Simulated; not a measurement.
Nb2O5:

```
Nb O
1.0
     6.50374   -1.92941    0.00000
     6.50374    1.92941    0.00000
    -0.05884    0.00000    4.01819
Nb O
2 5
Cartesian
  1.9019 0.0000 0.2735
  11.0468 0.0000 3.7447
  4.0375 0.0000 3.9964
  8.9111 0.0000 0.0218
  0.0000 0.0000 0.0000
  1.9083 0.0000 2.0719
  11.0404 0.0000 1.9463
```

The cell comes from a database or a generator and needn't be the stable form of this composition.

- Program: an electronic-structure code
- Task: relaxation of cell and atoms
- Functional: RPBE
- Potentials or basis: built-in PAW
- Cutoff: 420 eV (not typed: the program's choice for these potentials)
- k mesh: 7 × 7 × 7
- Occupations: fermi-dirac, width 0.05 eV
- Spin: no spin polarisation

At the start: volume 14.41 Å³/atom.

Task: Where does the relaxation end?

Result: It ends after 10 steps and the volume is 14.80 Å³/atom (+2.7 %); space group C2/m (No. 12, to 0.05 Å).

Step by step:
| step | energy change (eV) | largest force (eV/Å) | volume (Å³) |
| --- | --- | --- | --- |
| 1 | 0.0000 | 0.5762 | 100.84 |
| 2 | -0.0202 | 0.4076 | 102.39 |
| 3 | -0.0263 | 0.2611 | 102.52 |
| 4 | -0.0338 | 0.0605 | 103.23 |
| 5 | -0.0351 | 0.0633 | 103.22 |
| 6 | -0.0351 | 0.0035 | 103.32 |
| 7 | -0.0449 | 0.0029 | 103.32 |
| 8 | -0.0445 | 0.0129 | 103.55 |
| 9 | -0.0444 | 0.0033 | 103.58 |
| 10 | -0.0453 | 0.0033 | 103.58 |

Final structure:
```
CELL_PARAMETERS angstrom
6.51361 -1.93073 0.01376
6.51361 1.93073 0.01376
-0.05043 0.00000 4.11786
ATOMIC_POSITIONS crystal
Nb 0.14592 0.14592 0.07344
Nb 0.85408 0.85408 0.92656
O 0.31555 0.31555 0.99617
O 0.68445 0.68445 0.00383
O 0.00000 0.00000 0.00000
O 0.14664 0.14664 0.50231
O 0.85336 0.85336 0.49769
```

Caveat: the plane-wave basis is chosen anew once the cell has moved, so the energies of steps on either side of that aren't comparable; the pressure holds a Pulay correction of +0.5 GPa for the finite cutoff; the PAW data sets come from PBE, with cores solved anew for the run's functional, which leaves a small shift of forces and pressure.

Time and hardware: the RPBE cell relaxation behind this (7 atoms in its input) took 77 s of wall time on 4 threads of Arm Neoverse V1, with a peak memory of 0.63 GiB. Launch command: `dft run input.yaml --threads 4 --pin off --max-ram 11264MiB --backend cpu --events-out ev --progress --plain --runs-dir out`. The host was shared, so the time is rough. The program was a development build.
